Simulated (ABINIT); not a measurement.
# SiC (Moissanite 3C) (F-43m) in ABINIT: settings compared

The runs below take SiC (Moissanite 3C) through single point, with HSE03(Libxc), PBE0-1/3.

Everything below comes from runs of ABINIT 10.8.3 (patched build). Logs are shortened: lines on timing, memory, paths and dates and some standing lists are left out, and cuts for length are marked. The log counts tension as positive stress, the text compression.

**The experiment to reproduce.**

“Insight into the structural, elastic and electronic properties of a new orthorhombic 6O-SiC polytype”, 2020, pmc:7200658 quotes, for a bulk crystal of SiC: band gap 2.4 eV (indirect).

The results are compared with them further down.

### 1 The structure

Symmetry: F-43m, No. 216, cubic system. The conventional cell has a = 4.358 Å, b = 4.358 Å, c = 4.358 Å, α = 90.00°, β = 90.00°, γ = 90.00°. Si (site symmetry -43m) is surrounded by 4 C at 1.89 Å. Around C (site symmetry -43m) lie 4 Si at 1.89 Å.

### 2 Single point, HSE03(Libxc)

Contents of run.abi:

```
pp_dirpath "./"
pseudos "14_Si_4_1.9_1.9_pbe_n_v1.0.psp8, 06_C_4_1.2_1.2_pbe_n_v1.0.psp8"

acell 3.0815713524 3.0815713524 3.0815713524 Angstrom
rprim
     0.0000000000     0.7071067812     0.7071067812
     0.7071067812     0.0000000000     0.7071067812
     0.7071067812     0.7071067812     0.0000000000
ntypat 2
znucl 14 6
natom 2
typat 1 2
xred
     0.0000000000     0.0000000000     0.0000000000
     0.7500000000     0.7500000000     0.7500000000

ecut 816.341587 eV

kptopt 1
ngkpt 8 8 8
nshiftk 1
shiftk 0.0 0.0 0.0

ixc -427
fockdownsampling 2 2 2

nband 8
occopt 3
tsmear 0.00183747

nstep 60
toldfe 1.0e-7

iomode 3
prtwf 0
prtden 0
prteig 0
prtebands 0
enunit 1
```

Potentials or basis: SPMS NC PBE v1.0.

The run is started by

```console
> mpirun --bind-to none -np 4 abinit run.abi > log 2>&1
```

run.abo:

```text
.Version 10.8.3 of ABINIT
 Symmetries : space group F-4 3 m (#216); Bravais cF (face-center cubic)
================================================================================
 Values of the parameters that define the memory need of the present run
     intxc =       0    ionmov =       0      iscf =       7    lmnmax =       6
     lnmax =       6     mgfft =      30  mpssoang =       3    mqgrid =    3001
     natom =       2  nloc_mem =       1    nspden =       1   nspinor =       1
    nsppol =       1      nsym =      24    n1xccc =    2501    ntypat =       2
    occopt =       3   xclevel =       2
       mpw =        1108          nfft =       27000          nkpt =          29
================================================================================
================================================================================

--------------------------------------------------------------------------------
------------- Echo of variables that govern the present computation ------------
--------------------------------------------------------------------------------
 -outvars: echo values of preprocessed input variables --------
            acell      5.8233258935E+00  5.8233258935E+00  5.8233258935E+00 Bohr
              amu      2.80855000E+01  1.20110000E+01
             ecut      3.00000000E+01 Hartree
           enunit           1
 fockdownsampling           2       2       2
              ixc        -427
                       outvar_i_n : Printing only first  50 k-points.
         kptrlatt        8    0    0      0    8    0      0    0    8
          kptrlen      4.65866071E+01
            natom           2
            nband           8
          nbandhf           8
            ngfft          30      30      30
             nkpt          29
           nkpthf          64
            nstep          60
             nsym          24
           ntypat           2
           occopt           3
        optforces           0
        optstress           0
           prtden           0
        prtebands           0
           prteig           0
            prtwf           0
            rprim      0.0000000000E+00  7.0710678120E-01  7.0710678120E-01
                       7.0710678120E-01  0.0000000000E+00  7.0710678120E-01
                       7.0710678120E-01  7.0710678120E-01  0.0000000000E+00
          spgroup         216
           toldfe      1.00000000E-07 Hartree
           tsmear      1.83747000E-03 Hartree
            typat      1  2
          usefock           1
           xangst      0.0000000000E+00  0.0000000000E+00  0.0000000000E+00
                       3.2685000001E+00  3.2685000001E+00  3.2685000001E+00
            xcart      0.0000000000E+00  0.0000000000E+00  0.0000000000E+00
                       6.1765698426E+00  6.1765698426E+00  6.1765698426E+00
             xred      0.0000000000E+00  0.0000000000E+00  0.0000000000E+00
                       7.5000000000E-01  7.5000000000E-01  7.5000000000E-01
            znucl       14.00000    6.00000

================================================================================

 chkinp: Checking input parameters for consistency.

================================================================================
== DATASET  1 ==================================================================

--- !DatasetInfo
iteration_state: {dtset: 1, }
dimensions: {natom: 2, nkpt: 29, mband: 8, nsppol: 1, nspinor: 1, nspden: 1, mpw: 1108, }
cutoff_energies: {ecut:  30.0, pawecutdg:  -1.0, }
electrons: {nelect:   8.00000000E+00, charge:   0.00000000E+00, occopt:   3.00000000E+00, tsmear:   1.83747000E-03, }
meta: {optdriver: 0, ionmov: 0, optcell: 0, iscf: 7, paral_kgb: 0, }
...

 Real(R)+Recip(G) space primitive vectors, cartesian coordinates (Bohr,Bohr^-1):
 R(1)=  0.0000000  4.1177132  4.1177132  G(1)= -0.1214266  0.1214266  0.1214266
 R(2)=  4.1177132  0.0000000  4.1177132  G(2)=  0.1214266 -0.1214266  0.1214266
 R(3)=  4.1177132  4.1177132  0.0000000  G(3)=  0.1214266  0.1214266 -0.1214266
 Unit cell volume ucvol=  1.3963629E+02 bohr^3
 Angles (23,13,12)=  6.00000000E+01  6.00000000E+01  6.00000000E+01 degrees

 getcut: wavevector=  0.0000  0.0000  0.0000  ngfft=  30  30  30
         ecut(hartree)=     30.000   => boxcut(ratio)=   2.09173

--- Pseudopotential description ------------------------------------------------
- pspini: atom type   1  psp file is ./14_Si_4_1.9_1.9_pbe_n_v1.0.psp8
    8   11    2    4       600   0.00000      pspcod,pspxc,lmax,lloc,mmax,r2well
    5.99000000000000    4.00000000000000    0.00000000000000   rchrg,fchrg,qchrg
     nproj     2     2     2
     extension_switch     1

- pspini: atom type   2  psp file is ./06_C_4_1.2_1.2_pbe_n_v1.0.psp8
    8   11    1    4       600   0.00000      pspcod,pspxc,lmax,lloc,mmax,r2well
    5.99000000000000    4.00000000000000    0.00000000000000   rchrg,fchrg,qchrg
     nproj     2     2
     extension_switch     1

   1.08318328E+02                                ecore*ucvol(ha*bohr**3)
--------------------------------------------------------------------------------

================================================================================

--- !BeginCycle
iteration_state: {dtset: 1, }
solver: {iscf: 7, nstep: 60, nline: 4, wfoptalg: 0, }
tolerances: {toldfe: 1.00E-07, }
...

     iter   Etot(hartree)      deltaE(h)  residm     vres2
 ETOT  1  -9.5530508776116    -9.553E+00 6.161E-02 1.657E+02
 ETOT  2  -10.332363690780    -7.793E-01 4.086E-03 2.108E+00
 ETOT  3  -10.335358376161    -2.995E-03 4.454E-03 2.145E-01
 ETOT  4  -10.335410825461    -5.245E-05 2.395E-03 1.038E-01
 ETOT  5  -10.335414370715    -3.545E-06 1.573E-03 1.191E-03
 ETOT  6  -10.335431231325    -1.686E-05 1.096E-03 1.130E-03
 ETOT  7  -10.335435540966    -4.310E-06 3.618E-04 1.478E-05
 ETOT  8  -10.335433870266     1.671E-06 3.738E-04 2.022E-06
 ETOT  9  -10.335433882979    -1.271E-08 1.281E-04 3.965E-07
 ETOT 10  -10.335433994744    -1.118E-07 1.162E-04 1.971E-08
 ETOT 11  -10.335433978166     1.658E-08 3.635E-05 8.985E-10
 ETOT 12  -10.335433967819     1.035E-08 3.502E-05 2.070E-09

 At SCF step   12, etot is converged :
  for the second time, diff in etot=  1.035E-08 < toldfe=  1.000E-07

--- !ResultsGS
iteration_state: {dtset: 1, }
comment   : Summary of ground state results
lattice_vectors:
- [  0.0000000,   4.1177132,   4.1177132, ]
- [  4.1177132,   0.0000000,   4.1177132, ]
- [  4.1177132,   4.1177132,   0.0000000, ]
lattice_lengths: [   5.82333,    5.82333,    5.82333, ]
lattice_angles: [ 60.000,  60.000,  60.000, ] # degrees, (23, 13, 12)
lattice_volume:   1.3963629E+02
convergence: {deltae:  1.035E-08, res2:  2.070E-09, residm:  3.502E-05, diffor:  0.000E+00, }
etotal    :  -1.03354340E+01
entropy   :   0.00000000E+00
fermie    :   2.63946585E-01
cartesian_stress_tensor: null
pressure_GPa: null
xred      :
- [  0.0000E+00,   0.0000E+00,   0.0000E+00, Si]
- [  7.5000E-01,   7.5000E-01,   7.5000E-01,  C]
cartesian_forces: null
force_length_stats: {min: null, max: null, mean: null, }
...

 Integrated electronic density in atomic spheres:
 ------------------------------------------------
 Atom  Sphere_radius  Integrated_density
    1        2.00000          1.95647139
    2        2.00000          4.28307588
================================================================================

 ----iterations are completed or convergence reached----

 Mean square residual over all n,k,spin=   27.475E-08; max=  35.016E-06
 reduced coordinates (array xred) for    2 atoms
       0.000000000000      0.000000000000      0.000000000000
       0.750000000000      0.750000000000      0.750000000000

 cartesian coordinates (angstrom) at end:
    1      0.00000000000000     0.00000000000000     0.00000000000000
    2      3.26850000005054     3.26850000005054     3.26850000005054
 length scales=  5.823325893479  5.823325893479  5.823325893479 bohr
              =  3.081571352400  3.081571352400  3.081571352400 angstroms
 Fermi (or HOMO) energy (eV) =   7.18235   Average Vxc (eV)=  -9.52407
 Eigenvalues (   eV  ) for nkpt=  29  k points:
 kpt#   1, nband=  8, wtk=  0.00195, kpt=  0.0000  0.0000  0.0000 (reduced coord)
 -10.97049    5.97008    5.97008    5.97008   13.62632   14.59454   14.59454   14.59454
 prteigrs : prtvol=0 or 1, do not print more k-points.

--- !EnergyTerms
iteration_state     : {dtset: 1, }
comment             : Components of total free energy in Hartree
kinetic             :  5.87884417115827E+00
hartree             :  1.18150273210248E+00
xc                  : -3.27977658742443E+00
Ewald energy        : -1.04656108773520E+01
psp_core            :  7.75717627960856E-01
local_psp           : -4.11944968685602E+00
non_local_psp+x     : -3.06661347407769E-01
internal            : -1.03354339678187E+01
'-kT*entropy'       : -3.79686390279267E-14
total_energy        : -1.03354339678187E+01
...

--- !EnergyTermsDC
iteration_state     : {dtset: 1, }
comment             : '"Double-counting" decomposition of free energy'
band_energy         : -1.44336765240714E-01
Ewald energy        : -1.04656108773520E+01
psp_core            :  7.75717627960856E-01
xc_dc               : -5.01202072644302E-01
internal            : -1.03354320872762E+01
'-kT*entropy'       : -3.79686390279267E-14
total_energy_dc     : -1.03354320872762E+01
...

== END DATASET(S) ==============================================================
================================================================================

 -outvars: echo values of variables after computation  --------
            acell      5.8233258935E+00  5.8233258935E+00  5.8233258935E+00 Bohr
           etotal     -1.0335433968E+01
            fcart      9.9999999999E+99  9.9999999999E+99  9.9999999999E+99
                       9.9999999999E+99  9.9999999999E+99  9.9999999999E+99
            rprim      0.0000000000E+00  7.0710678120E-01  7.0710678120E-01
                       7.0710678120E-01  0.0000000000E+00  7.0710678120E-01
                       7.0710678120E-01  7.0710678120E-01  0.0000000000E+00
           strten      9.9999999999E+99  9.9999999999E+99  9.9999999999E+99
                       9.9999999999E+99  9.9999999999E+99  9.9999999999E+99
           xangst      0.0000000000E+00  0.0000000000E+00  0.0000000000E+00
                       3.2685000001E+00  3.2685000001E+00  3.2685000001E+00
             xred      0.0000000000E+00  0.0000000000E+00  0.0000000000E+00
                       7.5000000000E-01  7.5000000000E-01  7.5000000000E-01
 Calculation completed.
```

It took 8.8 min on 4 MPI ranks of Arm Neoverse V1, shared host; peak memory 0.32 GiB.

Results:

| Property | Result |
| --- | --- |
| Free energy | -281.2415 eV |
| Band gap on the k mesh | 2.41 eV, indirect (least direct gap 5.91 eV) |
| Valence electrons inside the program's atomic spheres | Si 1.96; C 4.28 |

Levels at points of the mesh, in eV from the valence-band top:
```csv
k point,band 1,band 2,band 3,band 4,band 5,band 6,band 7,band 8
"(0.00, 0.00, 0.00)",-16.94,0.00,0.00,0.00,7.66,8.62,8.62,8.62
"(0.50, 0.00, 0.00)",-13.13,-9.28,-1.16,-1.16,6.73,8.56,8.56,11.73
"(0.50, 0.50, 0.00)",-11.58,-8.49,-3.49,-3.49,2.41,5.51,15.95,15.95
```

Caveat: Libxc's HSE differs a little from that of other programs; the cutoff is too short for stress, so the log's stress isn't used; the potentials were made for another functional, which shifts forces and pressure.

### 3 Single point, PBE0-1/3

Changes to run.abi since step 2:

```diff
@@ -16,3 +16,3 @@
 
-ecut 816.341587 eV
+ecut 30.0
 
@@ -23,10 +23,10 @@
 
-ixc -427
+ixc 42
 fockdownsampling 2 2 2
 
-nband 8
-occopt 3
-tsmear 0.00183747
+nband 6
+occopt 1
 
 nstep 60
+diemac 6.0
 toldfe 1.0e-7
@@ -35,3 +35,2 @@
 prtwf 0
-prtden 0
 prteig 0
@@ -39 +38,6 @@
 enunit 1
+prtden 1
+prtvha 1
+prtvclmb 1
+prtpot 1
+prtelf 1
```

Potentials or basis: SPMS NC PBE v1.0.

The run is started by

```console
> mpirun --bind-to none -np 4 abinit run.abi > log 2>&1
```

Run time: 8.1 min. Hardware: 4 MPI ranks of Arm Neoverse V1, shared host; peak memory 0.28 GiB.

The run converged. Its results:

```
Free energy                                           : -279.2682 eV
Band gap on the k mesh                                : 3.59 eV, indirect (least direct gap 7.22 eV)
Valence electrons inside the program's atomic spheres : Si 1.95; C 4.28
```

Levels at points of the mesh, in eV from the valence-band top:
```
           k point  band 1  band 2  band 3  band 4  band 5  band 6
(0.00, 0.00, 0.00)  -17.56    0.00    0.00    0.00    9.04   10.03
(0.50, 0.00, 0.00)  -13.63   -9.64   -1.21   -1.21    8.09    9.94
(0.50, 0.50, 0.00)  -12.04   -8.80   -3.63   -3.63    3.59    6.79
```

Caveat: the cutoff is too short for stress, so the log's stress isn't used; the potentials were made for another functional, which shifts forces and pressure.

### 4 Against experiment

Step 2. Against the measured gap of SiC, 2.4 eV (indirect; quoted in “Insight into the structural, elastic and electronic properties of a new orthorhombic 6O-SiC polytype”, 2020, pmc:7200658), the calculated 2.41 eV is off by +0.01 eV. The value is that of HSE03(Libxc) on a finite k mesh, which can miss the band edges, without temperature or zero-point motion.

Step 3. Against the measured gap of SiC, 2.4 eV (indirect; quoted in “Insight into the structural, elastic and electronic properties of a new orthorhombic 6O-SiC polytype”, 2020, pmc:7200658), the calculated 3.59 eV is off by +1.19 eV. The value is that of PBE0-1/3 on a finite k mesh, which can miss the band edges, without temperature or zero-point motion.
